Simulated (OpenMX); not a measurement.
## Mg2Ge under changes of volume

One of the cells (21.621 Å³/atom); the others are scaled copies at fixed shape and fractional positions:

```
CELL_PARAMETERS angstrom
0.00000 3.18900 3.18900
3.18900 0.00000 3.18900
3.18900 3.18900 0.00000
ATOMIC_POSITIONS crystal
Ge 0.00000 0.00000 0.00000
Mg 0.75000 0.75000 0.75000
Mg 0.25000 0.25000 0.25000
```

```yaml
Program: OpenMX 3.8.5
Functional: LDA
Potentials_or_basis: OpenMX 2013 LDA set, Ge7.0-s3p2d2, Mg7.0-s3p2d1, fixed grid of 50 × 50 × 50 points
k_mesh: 7 × 7 × 7
Occupations: fermi-dirac, width 0.05 eV
Spin: no spin polarisation
```

| volume (Å³/atom) | energy over the lowest point (meV/atom) | gap on the mesh (eV) |
| --- | --- | --- |
| 20.324 | 5.83 | 0.25 |
| 20.756 | 1.21 | 0.26 |
| 21.188 | 0.00 | 0.28 |
| 21.621 | 1.87 | 0.29 |
| 22.053 | 6.45 | 0.30 |
| 22.486 | 13.47 | 0.31 |
| 22.918 | ? | ? |

Task: What does the run at 22.918 Å³/atom give?

Result: Energy over the lowest point 22.84 meV/atom; gap on the mesh 0.32 eV.

Worked out: A Birch-Murnaghan fit of order 3 (a polynomial in V^(-2/3)) to the other rows has its minimum at 21.13 Å³/atom with B0 = V·E''(V) = 56 GPa and B' = 4.7. It gives 22.64 meV/atom at 22.918 Å³/atom, against the run's 22.84. A straight line through the other rows of the gap, of slope 0.608 eV per unit of ln V, extrapolates to 0.32 eV, against the run's 0.32.

Energies are extrapolated to zero smearing.

Caveats: an odd mesh through Γ misses points on the zone boundary, where band edges often lie; the basis of atomic orbitals isn't converged, which shifts pressures, moduli and gaps. Spin-orbit coupling on Ge is left out.

Cost: 7 timed runs behind this (LDA single point; inputs of 3 atoms) took 2 to 2.2 min of wall time each (median 2.1 min), on one thread of Arm Neoverse N1. Launch command: `openmx Mg2Ge.dat -nt 1 > Mg2Ge.std`. The hosts were shared, so the times are rough.
